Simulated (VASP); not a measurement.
Input of a VASP 6.6.1 run:

File INCAR:

```
ALGO = Normal
EDIFF = 1E-7
ENCUT = 520
GGA = PE
ISIF = 2
ISMEAR = 0
LASPH = True
LCHARG = False
LREAL = False
LWAVE = False
NBANDS = 12
NELM = 100
PREC = Accurate
SIGMA = 0.15
```

Contents of KPOINTS:

```
k-points
0
Gamma
  22 22 22
```

Contents of POSCAR:

```
NiH
1.0
    0.0000000000      1.8386712457      1.8386712457
    1.8386712457      0.0000000000      1.8386712457
    1.8386712457      1.8386712457      0.0000000000
Ni H
1 1
Direct
    0.0000000000      0.0000000000      0.0000000000
    0.5000000000      0.5000000000      0.5000000000
```

Potentials or basis: VASP PAW PBE potentials, release 64 (Ni, H).

Command:

```bash
$ cat potpaw_PBE.64/Ni/POTCAR potpaw_PBE.64/H/POTCAR > POTCAR
$ mpirun -np 1 vasp_std > vasp.out
```

Task: Estimate the pressure.

Result: 7.8 GPa.

Task: Estimate the band gap on the k mesh.

Result: None (metal or under the smearing width).

Spin polarisation is off, so any magnetic state and its effect on volume and gap are missing.

Time and hardware: the PBE single point behind this (2 atoms in its input) took 41 s on one MPI rank of Intel Xeon Platinum 8488C (Sapphire Rapids). The host was shared with other jobs.
